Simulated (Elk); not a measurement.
Deep levels in YN

```
Y N
1.0
     4.03987    0.00000    0.00000
    -2.01994    3.49863    0.00000
     0.00000    0.00000    4.92983
Y N
2 2
Direct
  0.33333 0.66667 0.75000
  0.66667 0.33333 0.25000
  0.33333 0.66667 0.25000
  0.66667 0.33333 0.75000
```

Atoms are numbered in the order listed.

The cell is the one relaxed in the Materials Project (mp-6913), not relaxed further here; entries there can be hypothetical.

The calculation used Elk 11.2.3 with local patches, DFT, PBE, all-electron APW+lo, Dirac cores, scalar-relativistic bands.

The runs use a Γ-centred 7×7×5 k mesh, Fermi–Dirac smearing of 0.0272 eV, R·Kmax = 8 on the mean sphere radius, lmax = 10, no spin polarisation; no run of a second program bears this one out, and levels, gaps and moments can depend on Elk's basis and start.

Levels are Kohn–Sham eigenvalues in eV below the valence-band top. Cores are solved by the Dirac equation on point nuclei, without Breit or QED terms; the bands are scalar-relativistic. These are initial-state values: measured binding energies are usually larger (except deep s levels of the heaviest atoms), while splittings and shifts carry over better.

Y1 (sphere radius 2.39 bohr, 36.49 e inside): 1s 16853.0, 2s 2302.8, 2p1/2 2101.4, 2p3/2 2024.6, 3s 361.43, 3p1/2 287.35, 3p3/2 275.35, 3d3/2 145.04, 3d5/2 142.90
N3 (sphere radius 1.65 bohr, 6.05 e inside): 1s 374.74

Shifts from these values (positive: deeper below the valence-band top) under changes of the run:

```
               change  Y1 1s (eV)  Y1 3d5/2 (eV)  N3 1s (eV)
volume scaled by 0.94       -0.41          -0.38       -0.15
volume scaled by 0.98       -0.13          -0.13       -0.05
volume scaled by 1.01       +0.07          +0.06       +0.02
volume scaled by 1.04       +0.25          +0.24       +0.10
volume scaled by 0.96       -0.27          -0.25       -0.10
volume scaled by 0.99       -0.07          -0.06       -0.03
volume scaled by 1.02       +0.13          +0.12       +0.05
volume scaled by 1.06       +0.38          +0.36       +0.14
```

Run times: 9 timed runs behind this (inputs of 4 atoms) took 91 s to 4 min of wall time each (median 2.3 min), on one thread of Arm Neoverse N1 or Arm Neoverse V1. Launch command: `OMP_NUM_THREADS=1 elk`. The hosts were shared with other jobs.
